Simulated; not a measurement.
The cell is COD entry 1529708, as deposited and not checked against the literature; nothing was relaxed.

LaI2: DFT, PBE, PAW with the program's default frozen-core files, scalar-relativistic.

```yaml
crystal:
  lattice:
    - [-1.961, 1.961, 6.985]
    - [1.961, -1.961, 6.985]
    - [1.961, 1.961, -6.985]
  atoms:
    - { symbol: La, position: [0.0, 0.0, 0.0] }
    - { symbol: I, position: [0.365, 0.365, 0.0] }
    - { symbol: I, position: [0.635, 0.635, 0.0] }
kpoints:
  mp_grid: { grid: [6, 6, 9] }
  band_path:
    path:
      - [0.0, 0.0, 0.0]
      - [0.0, 0.0, 0.5]
      - [0.25, 0.25, 0.25]
      - [0.0, 0.5, 0.0]
      - [0.0, 0.0, 0.0]
      - [0.5, 0.5, -0.5]
      - [0.2697043619, 0.7302956381, -0.2697043619]
      - [-0.2697043619, 0.2697043619, 0.2697043619]
      - [0.0, 0.0, 0.0]
    npoints: 8
scf:
  occupations: { method: fermi_dirac, width: 0.03 }
hamiltonian:
  xc: pbe
  pseudopotentials: { kind: paw }
output:
  forces: true
  stress: true
  eigenvalues: true
  efg: { contact_densities: true }
  populations: true
  bader: true
  dos: { projected: true, de: 0.2, e_range: [-14, 8] }
```

Output:

```
Warning: crystal.symmetry: narrowed to the stabiliser of the k-point mesh — unitary ops 16 → 4; excluded 12 operations that carry a point of the 6×6×9 mesh (shift [0, 0, 0]) off the mesh (the run samples exactly the mesh kpoints.mp_grid names, as under crystal.symmetry.detect: false, and its converged state has the mesh's symmetry, not the crystal's; ε∞, the Born charges and the force constants of a linear response (`dielectric:` by the response, `phonons.method: dfpt`) are averaged over those of the crystal's operations that the state keeps within a tolerance, where `mesh_tensors`, `unaveraged_element` or `gamma_mean_max_change_ev_ang2` stands beside them; a row that `dielectric.field_direction` solves alone is averaged likewise, with nothing beside; a Γ-centred mesh of equal divisions is mapped onto itself by every operation and keeps the whole group, as does a half-shifted one under kpoints.further_shifts: images)
basis.fft_grid_basis auto: the FFT boxes are laid along the combinations [[1, 0, 1], [0, 1, 1], [0, 0, 1]] of the cell's own vectors, 3.922, 3.922 and 7.515 Å long. The dense box has 27×27×54 points. Along the cell's own vectors, as sized, it would have 54×54×54, 4.00 times as many. Of the 16 symmetry operations that the crystal satisfies within crystal.symmetry.tolerance (time reversal apart; of a slab, those that keep its plane) the dense box along the cell's own vectors carries 16, and the one as laid loses 12 of those. basis.fft_grid_basis: typed keeps the cell's own vectors: state it where this run's energies or levels are differenced outside the engine with another run's, or held beside a run that keeps those vectors.
La: projections on atomic orbitals take those of the free atom [Kr 4d10] 4f0 5s2 5p6 5d1 6s2, of charge +0.00 (hamiltonian.pseudopotentials.projection_atoms); the dataset's partial waves leave at most 1.9e-5 of an orbital's norm unspanned inside its sphere
I, La: output.efg is read without spin–orbit coupling, which moves field gradients at and beside such atoms by some per cent and up to a factor of two; PAW files take it under magnetization.noncollinear and magnetization.spin_orbit
Engine: dft
Pseudopotentials: kind: paw
Pseudopotential: La, paw, valence charge 11, recommended cutoff 420 eV (normal)
Pseudopotential: I, paw, valence charge 17, recommended cutoff 420 eV (normal)
Functional definition: PBE
  parameter kappa = 0.804
  parameter beta = 0.06672455060314922
  exchange = pbe_x(kappa = kappa, mu = beta*pi^2/3)
  correlation = pbe_c(beta = beta)
Crystal: 3 atoms, lattice volume = 107.444 Å³
Basis set: ecut = 420 eV, 2139 PW (Γ), FFT grids on a1+a3, a2+a3, a3, exchange–correlation on 54×54×108 points (8 copies of the dense FFT grid, shifted against one another)
Bands: 27, of which v1, the nominal top of the filled ones, is band 23 counted from 1 (22 counted from 0)
Symmetry: 4 space group operations
k-points: 97 of 324
Non-local potential: La, projectors of the file, l = 0: 3, l = 1: 2, l = 2: 2, l = 3: 3
Non-local potential: I, projectors of the file, l = 0: 2, l = 1: 2, l = 2: 2, l = 3: 2
PAW form: soft (Blöchl's): semilocal exchange-correlation on the pseudo side does not see the compensation charge
PAW one-centre angular grid: La, 590 points (default); XC on 64 Gauss nodes
PAW one-centre angular grid: I, 590 points (default); XC on 64 Gauss nodes
Initial density: superposition of atomic densities (neutral atoms: chi_scale 0, normalization atom), corrected by the library's trained network
Initial wavefunctions: pseudopotential atomic-orbital guess
Functional: x = pbe(κ = 0.804, μ = 0.2195149727645171), c = pbe(β = 0.06672455060314922)
SCF iter   1: F=—  HF=-21280.176294 eV  |F-HF|=—  |Δ(HF+E_count)|=         —  Δρ=3.90e-3  dr2=6.44e-2  ethr=1.77e-3  ⟨swp⟩=6.6  Hψ=11240  notcnv=0
preconditioner: auto → LDOS  [metal: Δε(μ)=0.051 eV  Ē_g=7.222 eV  σ=0.030 eV  W_gap=0.39  n_scr=24 (ndim 8)  ℏωp=14.8 eV  f_vac=0.038  D(μ)=1.11/eV (n_scr^D=2)  β→1.0]
SCF iter   2: F=—  HF=-21280.173992 eV  |F-HF|=—  |Δ(HF+E_count)|=   2.30e-3  Δρ=3.65e-3  dr2=5.21e-2  ethr=1.43e-4  ⟨swp⟩=4.6  Hψ=7089  notcnv=0  defer=1
SCF iter   3: F=—  HF=-21280.163786 eV  |F-HF|=—  |Δ(HF+E_count)|=   1.02e-2  Δρ=9.54e-4  dr2=1.79e-3  ethr=1.16e-4  ⟨swp⟩=3.7  Hψ=4693  notcnv=0  defer=1
SCF iter   4: F=—  HF=-21280.163859 eV  |F-HF|=—  |Δ(HF+E_count)|=   7.38e-5  Δρ=3.62e-4  dr2=1.37e-4  ethr=3.97e-6  ⟨swp⟩=2.1  Hψ=4483  notcnv=0  defer=1
SCF iter   5: F=—  HF=-21280.163856 eV  |F-HF|=—  |Δ(HF+E_count)|=   3.57e-6  Δρ=1.04e-4  dr2=1.22e-5  ethr=3.05e-7  ⟨swp⟩=2.0  Hψ=4803  notcnv=0  defer=1
SCF iter   6: F=—  HF=-21280.163869 eV  |F-HF|=—  |Δ(HF+E_count)|=   1.33e-5  Δρ=2.89e-5  dr2=8.59e-7  ethr=2.70e-8  ⟨swp⟩=2.6  Hψ=4491  notcnv=0  defer=1
SCF iter   7: F=-21280.163870 eV  HF=-21280.163870 eV  |F-HF|=6.30e-8  |Δ(HF+E_count)|=   6.42e-7  Δρ=6.79e-6  dr2=3.87e-8  ethr=2.22e-10  ⟨swp⟩=8.4  Hψ=13255  notcnv=0
SCF 1 converged in 7 iterations: F = -21280.163870 eV  dr2 = 3.87e-8
  greatest PAW one-centre occupation: 0.999 electrons in one spin orbital (limit 2), on the I atom at site 2 (counted from 0), in its partial waves of l = 2
NSCF: frozen V_eff on 65 k-points
SCF converged after 7 iterations
Free energy (F): -21280.163870 eV
Harris-Foulkes:  -21280.163870 eV  (|F-HF|=6.30e-8)
Internal energy: -21280.160527 eV  (E = F + TS)
E sigma→0 (E₀):  -21280.162198 eV
Entropy (-TS):   -0.003343 eV (-1.114 meV/atom)
Fermi energy:    10.067460 eV
--- Per-component energies (eV) ---
  E_band       = -746.424090
  E_kinetic    = 571.157906
  E_local      = -4166.474990  (includes V_loc(G=0)·N_el)
  E_nonlocal   = -85.466372
  E_hartree    = 2119.113020
  E_xc         = -396.280658
  E_vxc        = -405.970196  (∫ρ·V_xc dr)
  E_paw        = -15049.723459  (= ΣΔE_a)
  E_vpaw       = -897.891273  (= ΣTr[D̂ρ^β])
  E_aug_tail   = -0.000018  (compensation charges beyond the density's cutoff)
  E_ewald      = -4272.485955
  E_smearing   = -0.003343  (= −TS)
  E_closure    = 0.000000  (closes the sum)
  Σ components = -21280.163870   (vs F -21280.163870, Δ=0.00e0)
--- Forces (eV/Å), atoms counted from 1 ---
  atom   1  La     0.00000000     0.00000000     0.00000000
  atom   2  I      0.00056848     0.00056848     0.02474117
  atom   3  I     -0.00056848    -0.00056848    -0.02474117
  max |Σ_I F_I| component: 0.00e0 eV/Å
--- Stress (GPa, compression-positive) ---
        1.157845      -0.039741      -0.001225
       -0.039741       1.157845      -0.001225
       -0.001225      -0.001225       1.334937
  P = ⅓ Tr σ = 1.2169 GPa (12.169 kbar)
--- PAW observables at the nuclei: V_zz in 10²¹ V/m², potentials from the cell's mean, atoms counted from 1 ---
  atom   1  La V_zz =    +6.992261   η = 0.0062   by run symmetry: allowed
            electrostatic potential = -9873.420014 V   contact ρ = 2247053.931482 e/Å³
  atom   2  I  V_zz =    -3.605201   η = 0.0448   by run symmetry: allowed
            electrostatic potential = -8890.375249 V   contact ρ = 1603927.166976 e/Å³
  atom   3  I  V_zz =    -3.605201   η = 0.0448   by run symmetry: allowed
            electrostatic potential = -8890.375249 V   contact ρ = 1603927.166976 e/Å³
--- Band table (eV; the first three rows and the last of 97) ---
  k-point 0: bands = ["-36.1329", "-36.1327", "-36.1297", "-36.1296", "-36.1220", "-36.1219", "-36.1217", "-36.1216", "-36.1195", "-36.1178", "-23.5386", "-7.5857", "-6.9739", "-6.9737", "-4.4127", "-3.4995", "4.1731", "6.7898", "6.7904", "7.3974", "7.3980", "7.5898", "8.8402", "10.8016", "10.9987", "11.1138", "11.1144"]
  k-point 1: bands = ["-36.1330", "-36.1328", "-36.1293", "-36.1293", "-36.1221", "-36.1220", "-36.1218", "-36.1216", "-36.1194", "-36.1176", "-23.5288", "-7.5369", "-7.0980", "-7.0321", "-4.2232", "-3.5254", "4.4106", "6.3970", "6.6845", "6.7714", "6.9846", "7.4778", "9.4547", "10.9521", "10.9541", "11.0835", "11.1187"]
  k-point 2: bands = ["-36.1332", "-36.1331", "-36.1284", "-36.1284", "-36.1222", "-36.1221", "-36.1220", "-36.1216", "-36.1191", "-36.1173", "-23.5044", "-7.4251", "-7.3093", "-7.1758", "-3.8764", "-3.5438", "4.7924", "5.6280", "5.8122", "6.3781", "6.4036", "7.4008", "10.4416", "10.7720", "11.0573", "11.0898", "11.1497"]
  k-point 96: bands = ["-36.1329", "-36.1328", "-36.1296", "-36.1295", "-36.1223", "-36.1220", "-36.1216", "-36.1213", "-36.1195", "-36.1177", "-23.5361", "-7.5850", "-7.0080", "-6.9891", "-4.1163", "-3.7826", "5.2101", "5.9676", "6.9367", "6.9593", "6.9681", "7.1239", "8.9961", "10.6213", "10.8652", "11.0962", "11.1066"]
--- Löwdin populations: 3 sites ---
  site symbol       q [e]
     0     La     10.8444
     1      I     17.0310
     2      I     17.0310
  spilling = 0.002078 (of n_electrons = 45.000000)
--- Bader charges: 3 sites ---
  site symbol  charge [e]  shift [e]
     0     La      1.3352     0.0000
     1      I     -0.6676     0.0000
     2      I     -0.6676     0.0000
  estimated error of the sums over rays = 1.5e-4 e
```

populations.tsv:

```
# site	symbol	l	j	q
# orbitals = lowdin
# n_electrons = 45.000000
# spilling = 0.002078
# projection_atom_La: [Kr 4d10] 4f0 5s2 5p6 5d1 6s2
0	La	0_5S	-	1.968566
0	La	0_6S	-	0.426653
0	La	1_5P	-	5.978965
0	La	2_5D	-	2.265269
0	La	3_4F	-	0.204961
1	I	0_5S	-	1.872984
1	I	1_5P	-	5.159272
1	I	2_4D	-	9.998783
2	I	0_5S	-	1.872984
2	I	1_5P	-	5.159272
2	I	2_4D	-	9.998783
```

bader_charges.tsv:

```
# site	symbol	x_ang	y_ang	z_ang	partial_charge_e	electrons	volume_ang3	relative_density_drop	shared_charge_e	partial_wave_shift_e
# quadrature_error_electrons = 1.5e-4
0	La	0.0000	0.0000	0.0000	1.33519	55.66481	25.04	-	1.33519	0.00000
1	I	0.0000	0.0000	5.0991	-0.66759	53.66759	41.20	-	-0.66759	0.00000
2	I	0.0000	0.0000	8.8710	-0.66760	53.66760	41.20	-	-0.66760	0.00000
```

The run behind this (3 atoms in its input) took 47 s on one thread (processor not recorded). The program was a development build.
